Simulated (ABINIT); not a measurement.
Input of an ABINIT 10.8.3 (patched build) run:

The input run.abi:

```
pp_dirpath "./"
pseudos "Eu.GGA_PBE-JTH.xml, S.GGA_PBE-JTH.xml"

acell 4.2122350955 4.2122350955 4.2122350955 Angstrom
rprim
     0.0000000000     0.7071067812     0.7071067812
     0.7071067812     0.0000000000     0.7071067812
     0.7071067812     0.7071067812     0.0000000000
ntypat 2
znucl 63 16
natom 2
typat 1 2
xred
     0.0000000000     0.0000000000     0.0000000000
     0.5000000000     0.5000000000     0.5000000000

ecut 680.284656 eV
pawecutdg 47.0

kptopt 1
ngkpt 6 6 6
nshiftk 1
shiftk 0.0 0.0 0.0

ixc 11

nband 21
occopt 3
tsmear 0.05 eV

nsppol 2
spinat
     0.0000000000     0.0000000000     7.0000000000
     0.0000000000     0.0000000000     0.0000000000

nstep 100
tolvrs 1.0e-9

iomode 3
prtwf 0
prtden 0
prteig 0
prtebands 0
enunit 1
prtvol 2
```

Potentials or basis: JTH PAW PBE v2.0.

Run with:

```bash
$ abinit run.abi > log 2>&1
```

Task: What does it give for the site moments?

Result: Eu +1.15; S -0.01 μB.

Task: Estimate the pressure.

Result: -7.2 GPa.

Task: Estimate the band gap on the k mesh.

Result: None (metal or under the smearing width).

Caveat: spin-orbit coupling is left out, which moves the levels of the heavy elements; the moment fell far below its start of 7 μB, so a state of higher moment may lie lower in energy; a cell with one magnetic atom can't hold antiferromagnetic order, which such compounds often take; without U or exact exchange the f levels are misplaced, which can close gaps and shift moments and volumes. The state reached can hang on the start; a lower one may exist.

**The experiment to reproduce.**

From “Crystal-field mediated electronic transitions of EuS up to 35 GPa”, 2022, pmc:8786971, for a powder of EuS at 300 K: band gap 1.72 eV (optical).

A measured gap of EuS is 1.72 eV (optical; 300 K; powder; “Crystal-field mediated electronic transitions of EuS up to 35 GPa”, 2022, pmc:8786971); the calculated 0.00 eV misses it by -1.72 eV. So large a miss can be the level of theory's own, or it may mean another phase, state or a wrong row. Spin-orbit coupling on Eu is left out. The value is that of PBE on a finite k mesh, which can miss the band edges, without temperature or zero-point motion. Semilocal functionals fall short of measured gaps as a rule. The run's magnetic order (collinear spin, ferromagnetic start) needn't be the measured crystal's.

Cost: the PBE single point behind this (2 atoms in its input) took 2.7 min (wall time) on one thread of Arm Neoverse V2. The host was shared, so the time is rough.
